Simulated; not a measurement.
## All-electron card of YbPb

```yaml
crystal:
  lattice:
    - [3.59564, 0.00000, 0.00000]
    - [0.00000, 3.59564, 0.00000]
    - [0.00000, 0.00000, 4.44300]
  atoms:
    - { symbol: Yb, position: [0.50000, 0.50000, 0.50000] }
    - { symbol: Pb, position: [0.00000, 0.00000, 0.00000] }
```

Atom numbers follow the list: Yb1, Pb2.

The cell is COD entry 1537924, as deposited and not checked against the literature; nothing was relaxed.

Where the f shell is localised, expect the real compound to differ from this run without U.

No spin–orbit coupling, which matters for the heavy atoms here.

Methods: DFT, PBE, all-electron LAPW, scalar-relativistic; DFT, PBE, PAW with the program's default frozen-core files, scalar-relativistic.

For LAPW: a Γ-centred 9×9×8 k mesh, Fermi–Dirac smearing of 0.05 eV, basis error target 0.25 meV/atom, no spin polarisation. PAW takes a cutoff of 420 eV at this cell. The runs share mesh, smearing and spin set-up. Values come from LAPW unless marked.

```yaml
Pressure_at_this_cell: 8.7 kbar
Band_gap: "none: bands cross the Fermi level, a metal"
Stress_xx_yy_zz_compression_positive: 0.93, 0.93, 0.75 GPa
Density_of_states_at_the_Fermi_level_0.2_eV_bin: 1.32 states/eV per cell
Löwdin_charges_with_0.03_e_of_the_cell_spilling_out_of_the_atomic_basis_so_their_sizes_and_signs_hang_on_that_basis: Yb1 0.03, Pb2 0.00 e
Bader_charges_from_the_PAW_run: Yb1 +1.13, Pb2 -1.13 e
Volume_per_atom: 28.72 Å³
```

Timing: of two timed runs behind this (inputs of 2 atoms), the shorter took 16 s of wall time and the longer 61 s, on one thread (processor not recorded). The program was a development build.
